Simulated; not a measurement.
**Where the states of TiGa3 lie**

```cif
data_structure
_symmetry_space_group_name_H-M 'I4/mmm'
_symmetry_Int_Tables_number 139
_cell_length_a 3.7890
_cell_length_b 3.7890
_cell_length_c 8.7340
_cell_angle_alpha 90.000
_cell_angle_beta 90.000
_cell_angle_gamma 90.000
_cell_volume 125.39
loop_
_atom_site_label
_atom_site_type_symbol
_atom_site_symmetry_multiplicity
_atom_site_Wyckoff_symbol
_atom_site_fract_x
_atom_site_fract_y
_atom_site_fract_z
_atom_site_occupancy
Ti1 Ti 2 a 0.00000 0.00000 0.00000 1
Ga1 Ga 2 b 0.50000 0.50000 0.00000 1
Ga2 Ga 4 d 0.00000 0.50000 0.25000 1
```

The runs use the primitive cell with vectors (-1.895, 1.895, 4.367), (1.895, -1.895, 4.367), (1.895, 1.895, -4.367) Å, to which the k mesh refers.

The cell is COD entry 1522707, as deposited and not checked against the literature; nothing was relaxed.

Spin polarisation is left out, and whether a magnetic state lies lower isn't shown here.

The calculation used DFT, PBE, all-electron LAPW, scalar-relativistic.

Settings: a Γ-centred 10×10×12 k mesh, Fermi–Dirac smearing of 0.08 eV, basis error target 0.5 meV/atom, no spin polarisation; this mesh doesn't keep the crystal's whole symmetry, which leaves small spurious terms.

Q: Which of the resolved shells contributes most within 0.3 eV of the Fermi level?

A: Ti 3d, with 69 % of all states there; Ga 4p follows with 26 %.

Q: Where is the centre of the filled Ti 3d states between -14 eV and the top of the filled states?

A: -1.71 eV from the Fermi level.

Q: Tabulate the density of states.

A: States per eV and cell, averaged over 0.6 eV, from -9.4 to 2.4 eV, with energies (bin centres) from the Fermi level; empty bins are left out. The partial columns, the largest 5 alone, are projections on Löwdin-orthogonalised atomic shells (those that the program's projection atoms carry: the occupied ones and, for some elements, an empty d or f shell; other empty shells have no column), summed over atoms of an element. Weights on diffuse s and p shells depend on that basis and aren't pure angular character.
```tsv
E (eV)	total	Ti 3d	Ga 4p	Ga 4s	Ti 4s	Ga 3d
-9.2	0.63	0.01	0.28	0.29	0.03	0.00
-8.6	0.75	0.02	0.34	0.35	0.02	0.01
-8.0	0.65	0.03	0.29	0.29	0.02	0.01
-7.4	1.02	0.06	0.47	0.43	0.03	0.01
-6.8	0.83	0.07	0.38	0.35	0.01	0.01
-6.2	0.73	0.07	0.33	0.31	0.01	0.01
-5.6	1.12	0.10	0.49	0.48	0.03	0.01
-5.0	1.15	0.13	0.47	0.50	0.03	0.01
-4.4	1.07	0.13	0.41	0.48	0.02	0.01
-3.8	0.86	0.11	0.44	0.28	0.02	0.01
-3.2	1.35	0.21	0.88	0.19	0.04	0.01
-2.6	1.55	0.30	0.96	0.22	0.03	0.01
-2.0	1.88	0.47	1.13	0.22	0.02	0.01
-1.4	2.82	1.07	1.51	0.18	0.02	0.01
-0.8	2.47	1.29	0.99	0.13	0.01	0.01
-0.2	1.94	1.27	0.55	0.07	0.01	0.01
0.4	1.17	0.90	0.22	0.03	0.00	0.01
1.0	1.57	1.09	0.30	0.14	0.01	0.01
1.6	4.33	3.09	0.73	0.37	0.07	0.01
2.2	3.62	1.90	0.85	0.70	0.07	0.01
```

The run behind this (4 atoms in its input) took 3 min on one thread (processor not recorded). The program was a development build.
